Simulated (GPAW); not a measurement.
Wanted: an ASE script for a GPAW 26.7.0 run.

```
Task                : relaxation of cell and atoms
Functional          : PBEsol
Dispersion          : D4
Potentials or basis : PAW data sets generated in the run's folder for this functional
Cutoff              : 600 eV
Basis               : pw
k mesh              : 8 × 8 × 5
Occupations         : fermi-dirac, width 0.05 eV
Spin                : no spin polarisation
Maxiter             : 150
Optimizer           : BFGS
Fmax                : 0.02 eV/Å
Max steps           : 60
Convergence         : density=1e-05 forces=0.0001
```

Crystal: Hf.

```
CELL_PARAMETERS angstrom
3.19670 0.00000 0.00000
-1.59835 2.76842 0.00000
0.00000 0.00000 5.05780
ATOMIC_POSITIONS crystal
Hf 0.66667 0.33333 0.75000
Hf 0.33333 0.66667 0.25000
```

One way to write it, as run:

run.py

```python
from ase import Atoms
from ase.calculators.mixing import SumCalculator
from ase.filters import FrechetCellFilter
from ase.io import write
from ase.optimize import BFGS
from dftd4.ase import DFTD4
from gpaw import GPAW, PW, setup_paths

setup_paths.insert(0, '.')

atoms = Atoms(['Hf', 'Hf'],
              cell=[[3.1967, 0.0, 0.0],
                    [-1.59835, 2.7684234083, 0.0],
                    [0.0, 0.0, 5.0578]],
              scaled_positions=[[0.6666666667, 0.3333333333, 0.75],
                                [0.3333333333, 0.6666666667, 0.25]],
              pbc=True)

calc = GPAW(mode=PW(600),
            xc='PBEsol',
            kpts={'size': (8, 8, 5), 'gamma': True},
            occupations={'name': 'fermi-dirac', 'width': 0.05},
            nbands=24,
            convergence={'density': 1e-05, 'forces': 0.0001},
            maxiter=150,
            txt='gpaw.txt')
atoms.calc = SumCalculator([calc, DFTD4(method='pbesol')])
opt = BFGS(FrechetCellFilter(atoms), trajectory='relax.traj', logfile='-')
done = opt.run(fmax=0.02, steps=60)
calc.write('gs.gpw')
write('result.traj', atoms)
print('Converged:', done)
print('Cell:', atoms.cell.cellpar().round(4))
print('Volume:', round(atoms.get_volume(), 4))
print(atoms.get_scaled_positions().round(5))
```

Potentials or basis: PAW data sets generated in the run's folder for this functional, pw.

The run is started by

```sh
$ gpaw-setup -f PBEsol Hf
$ OMP_NUM_THREADS=1 python run.py
```

It gave:

* Relaxed volume: 21.55 Å³/atom
* Relaxed cell: a = 3.158 Å, b = 3.158 Å, c = 4.991 Å, α = 90.00°, β = 90.00°, γ = 120.00°
* Space group after relaxing (to 0.05 Å): P6_3/mmc (No. 194)
* Energy gained by relaxing: 10.4 meV/atom
* Ionic steps: 3
* Pressure after relaxing: 0.1 GPa
* Band gap on the k mesh: none (metal or under the smearing width)
* Dispersion energy per atom: -0.127 eV

Caveat: the real-space grid changes only in steps as the cell moves; pairwise dispersion overbinds metals, which lowers pressure and volume.

It took 69 s on 1 thread of Arm Neoverse V1, with other jobs on the host, peak memory 0.2 GiB.
